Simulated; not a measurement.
In2Au:

```xyz
3
Lattice="0.0000 3.2510 3.2510 3.2510 0.0000 3.2510 3.2510 3.2510 0.0000" Properties=species:S:1:pos:R:3 pbc="T T T"
Au    0.0000    0.0000    0.0000
In    4.8765    4.8765    4.8765
In    1.6255    1.6255    1.6255
```

Base run:

* Program: an electronic-structure code
* Functional: PBE
* Potentials or basis: built-in PAW
* Cutoff: 420 eV (not typed: the program's choice for these potentials)
* k mesh: 7 × 7 × 7
* Occupations: gaussian, width 0.011 eV
* Spin: no spin polarisation

Its results: band gap on the k mesh none (metal or under the smearing width); pressure 5.6 GPa.

Q: The run is repeated on the same cell with these changes: occupations from gaussian, width 0.011 eV to fermi-dirac, width 0.05 eV. What comes out?

A: Band gap on the k mesh none (metal or under the smearing width); pressure 6.0 GPa.

Caveats: spin-orbit coupling is left out, which moves the levels of the heavy elements (some runs).

Wall-clock times with 3 atoms in the input: PBE single point, 1.8 s; PBE band structure, 4.5 s. They ran on 2 threads of Arm Neoverse V1. This isn't a like-for-like benchmark. The hosts were shared with other jobs. The program was a development build.
